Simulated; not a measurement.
Gap bowing between ZrS₂ and ZrSe₂

Plane-wave DFT, PBE, scalar-relativistic PAW potentials, cutoff 420 eV, no spin-orbit coupling; no spin polarisation. Se takes a share x of the S sites in ordered cells of 9 atoms, both ends in space group P-3m1; cell and atoms relaxed, the order of lowest energy found at each x, Kohn–Sham gaps over the whole zone.

| x | space group | V (Å³/atom) | gap (eV) |
| --- | --- | --- | --- |
| 0.000 | P-3m1 | 26.494 | 1.136 |
| 0.167 | P31m | 26.972 | 0.995 |
| 0.333 | C2/m | 27.199 | 0.844 |
| 0.500 | P3m1 | 27.358 | 0.658 |
| 0.833 | P31m | ? | ? |
| 1.000 | P-3m1 | 28.803 | 0.413 |

Fit the bowing parameter and predict the missing row.

With E_g(x) = (1 − x)E_A + xE_B − b x(1 − x), the given alloys yield b = 0.15 eV at x = 0.167, 0.23 eV at x = 0.333, 0.47 eV at x = 0.500; least squares gives b = 0.33 eV. At x = 0.833 the line stands at 0.534 eV and the fit at 0.488 eV; the run gave 0.519 eV. The miss is 31 meV and the given alloys lie within 34 meV of the curve, so the fit holds to that level. It describes the smallest gap of these ordered cells: a random alloy bows differently, and where the two ends have their conduction minimum in different valleys, each valley needs its own b. Another order at x = 0.500 has a gap of 0.722 eV against 0.658 eV, so the order alone moves the gap by 0.06 eV. A linear mix of volumes gives 28.418 Å³/atom against 28.358 (-0.2 %).

Cost: about 37 core-minutes for the runs cited, on Arm Neoverse V1 (shared hosts).